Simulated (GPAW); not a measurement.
Write an ASE script for GPAW 26.7.0 that does the following.

```
Task                : relaxation of cell and atoms
Functional          : revPBE
Dispersion          : D3
Potentials or basis : the program's PAW data sets (release 1.2.1) made for this functional
Cutoff              : 600 eV
Basis               : pw
k mesh              : 6 × 6 × 3
Occupations         : fermi-dirac, width 0.05 eV
Spin                : no spin polarisation
Maxiter             : 150
Optimizer           : LBFGS
Fmax                : 0.02 eV/Å
Max steps           : 100
```

The structure of ZnS (Wurtzite-2H) lies in ZnS.xyz:

```xyz
4
Lattice="3.8110000000 0.0000000000 0.0000000000 -1.9055000000 3.3004228138 0.0000000000 0.0000000000 0.0000000000 6.2340000000" Properties=species:S:1:pos:R:3 pbc="T T T"
Zn     1.9055000002      1.1001409378      3.1170000000
Zn    -0.0000000002      2.2002818760      0.0000000000
S      1.9055000002      1.1001409378      5.5170900000
S     -0.0000000002      2.2002818760      2.4000900000
```

The input as run:

run.py

```python
from ase.calculators.mixing import SumCalculator
from ase.filters import FrechetCellFilter
from ase.io import read, write
from ase.optimize import LBFGS
from dftd3.ase import DFTD3
from gpaw import GPAW, PW

atoms = read('ZnS.xyz')

calc = GPAW(mode=PW(600),
            xc='revPBE',
            kpts={'size': (6, 6, 3), 'gamma': True},
            occupations={'name': 'fermi-dirac', 'width': 0.05},
            nbands=31,
            convergence={'density': 1e-05, 'energy': 1e-05},
            maxiter=150,
            txt='gpaw.txt')
atoms.calc = SumCalculator([calc, DFTD3(method='revpbe', damping='d3zero')])
opt = LBFGS(FrechetCellFilter(atoms), trajectory='relax.traj', logfile='-')
done = opt.run(fmax=0.02, steps=100)
calc.write('gs.gpw')
write('result.traj', atoms)
print('Converged:', done)
print('Cell:', atoms.cell.cellpar().round(4))
print('Volume:', round(atoms.get_volume(), 4))
print(atoms.get_scaled_positions().round(5))
```

Potentials or basis: the program's PAW data sets (release 1.2.1) made for this functional, pw.

Launch:

```sh
$ OMP_NUM_THREADS=1 python run.py
```

It gave:

```json
{"Relaxed volume": "19.29 Å³/atom", "Relaxed cell": "a = 3.788 Å, b = 3.788 Å, c = 6.208 Å, α = 90.00°, β = 90.00°, γ = 120.00°", "Space group after relaxing (to 0.05 Å)": "P6_3mc (No. 186)", "Energy gained by relaxing": "6.5 meV/atom", "Ionic steps": "8", "Pressure after relaxing": "0.0 GPa", "Largest force after relaxing": "0.007 eV/Å", "Band gap on the k mesh": "2.40 eV, direct", "Dispersion energy per atom": "-0.498 eV"}
```

Caveat: the real-space grid changes only in steps as the cell moves.

It took 2.8 min on 1 thread of Intel(R) Xeon(R) Platinum 8259CL CPU @ 2.50GHz (Skylake/Cascade Lake), on a shared host, peak memory 0.27 GiB.
